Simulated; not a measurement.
# GaAs: pressure against volume scale

Free energy against uniform scaling of the volume at fixed shape and fractions; periodic cell, basis, potentials, k mesh and filling as listed. The results are calculated, by an electronic-structure code.

The cell before it is scaled or strained (space group Imm2, No. 44):
```
GaAs
1.0
     -2.4780     2.6317     1.4848
      2.4780    -2.6317     1.4848
      2.4780     2.6317    -1.4848
Ga As
1 1
Direct
  0.60206 0.10206 0.50000
  0.95242 0.95242 0.00000
```

Settings of every row: functional r2SCAN; dispersion none; potentials PAW; wave cutoff 600 eV; density cutoff 2400 eV; k mesh 8x8x8; k shift 0x0x0; occupations fermi dirac; smearing width 0.05 eV; spin none.

Limits: coarse k mesh, up to 40 meV an atom off; the cell comes from a prototype or a list of computed structures and needn't be the stable phase.

| row | volume scale | V (Å³/atom) | pressure (GPa) | energy above lowest point (meV/atom) |
| --- | --- | --- | --- | --- |
| 1 | 0.88 | 17.042 | 8.64 | 39.6 |
| 2 | 0.92 | 17.817 | 3.93 | 9.7 |
| 3 | 0.96 | 18.591 | ? | ? |
| 4 | 1 | 19.366 | -2.67 | 6.2 |
| 5 | 1.04 | 20.14 | -4.96 | 24.8 |
| 6 | 1.08 | 20.915 | -6.77 | 53.3 |
| 7 | 1.12 | 21.69 | -8.19 | 89.7 |

Question: what pressure should row 3 give?

Worked fit of pressure. Take u = (V_r/V)^(2/3) − 1 with V_r = 19.753 Å³ an atom, which is twice the finite (Eulerian) strain; such expansions in the strain, on which the Birch-Murnaghan equation of state is built, carry the rest volume and the bulk modulus. The shown rows have u = 0.10342, 0.07119, 0.01328, -0.01285, -0.03739, -0.06046. Least squares give pressure = −3.884 + 87.416 × u + 289.04 × u² + 354.1 × u³ GPa; a parabola predicts inner rows, each left out in turn, worse (root mean square 0.062 against 0.0047 GPa). All shown rows lie on it to the printed digit. The pressure vanishes at u = 0.0391, or V = 18.65 Å³ an atom, and there the bulk modulus at fixed shape and fractions is B = −V dP/dV = (2/3)(1 + u) dP/du = 77.4 GPa. Letting shape and atoms relax would as a rule lower it, by much in layered, chain or molecular crystals. The withheld row has u = 0.04125, so the fit gives −3.884 + 87.416 × (0.04125) + 289.04 × (0.04125)² + 354.1 × (0.04125)³ = 0.24 GPa.

The calculation gave 0.24 GPa. The fit meets it to the printed digit.

The other values of row 3: energy above lowest point 0 meV/atom.

Timing: 7 timed runs behind this (inputs of 2 atoms) took 11 to 17 s of wall time each (median 14 s), on one thread of Intel Xeon at 2.3 GHz. The hosts were shared, and the program was a development build.
